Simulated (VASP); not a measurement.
Wanted: the native input for a VASP 6.6.1 run.

```yaml
Task: relaxation of cell and atoms
Functional: PBEsol
Potentials_or_basis: VASP PAW PBE potentials, release 64 (Ga_d, Pt)
Cutoff: 600 eV
k_mesh: 8 × 8 × 8
Occupations: methfessel-paxton, width 0.1 eV
Spin: no spin polarisation
Further_INCAR_settings: ALGO = Normal; EDIFF = 1e-07; IBRION = 2; EDIFFG = -0.005; NSW = 90; ISIF = 3
```

The structure of GaPt lies in POSCAR:

```
GaPt                                    
1.0
    4.9038394850      0.0000000000     -0.0000000000
    0.0000000000      4.9038394850     -0.0000000000
    0.0000000000      0.0000000000      4.9038394850
  Ga              Pt            
     4     4
Direct
     0.0932315658725838    0.0932315658725838    0.0932315658725838
     0.4067684341274161    0.9067684341274161    0.5932315658725839
     0.9067684341274161    0.5932315658725839    0.4067684341274161
     0.5932315658725839    0.4067684341274161    0.9067684341274161
     0.3984295878529237    0.3984295878529237    0.3984295878529237
     0.1015704121470762    0.6015704121470761    0.8984295878529239
     0.6015704121470761    0.8984295878529239    0.1015704121470762
     0.8984295878529239    0.1015704121470762    0.6015704121470761
```

The cell is a database's computed one.

One way to write it, as run:

INCAR

```
SYSTEM = GaPt
ALGO = Normal ; EDIFF = 1E-7
EDIFFG = -0.005 ; ENCUT = 600
GGA = PS ; IBRION = 2
ISIF = 3 ; ISMEAR = 1
KPAR = 4 ; LASPH = .TRUE.
LCHARG = .FALSE. ; LREAL = .FALSE.
LWAVE = .FALSE. ; NELM = 80
NSW = 90 ; PREC = Accurate
SIGMA = 0.1
```

KPOINTS

```
k-points
0
G
  8 8 8
  0 0 0
```

Potentials or basis: VASP PAW PBE potentials, release 64 (Ga_d, Pt).

Run with:

```sh
$ cat potpaw_PBE.64/Ga_d/POTCAR potpaw_PBE.64/Pt/POTCAR > POTCAR
$ mpirun -np 4 vasp_std > vasp.out
```

Results of the run:

```
Relaxed volume                         : 14.74 Å³/atom
Relaxed cell                           : a = 4.903 Å, b = 4.903 Å, c = 4.903 Å, α = 90.00°, β = 90.00°, γ = 90.00°
Space group after relaxing (to 0.05 Å) : P2_13 (No. 198)
Energy gained by relaxing              : 0.0 meV/atom
Ionic steps                            : 4
Pressure after relaxing                : 0.0 GPa
Band gap on the k mesh                 : none (metal or under the smearing width)
```

Caveat: the PAW data sets were made with another functional, which shifts forces and pressure a little.

Run time: 2.7 min on 4 MPI ranks on AMD EPYC 9R45 96-Core Processor (Zen 5), on a shared host, peak memory 0.42 GiB a rank.
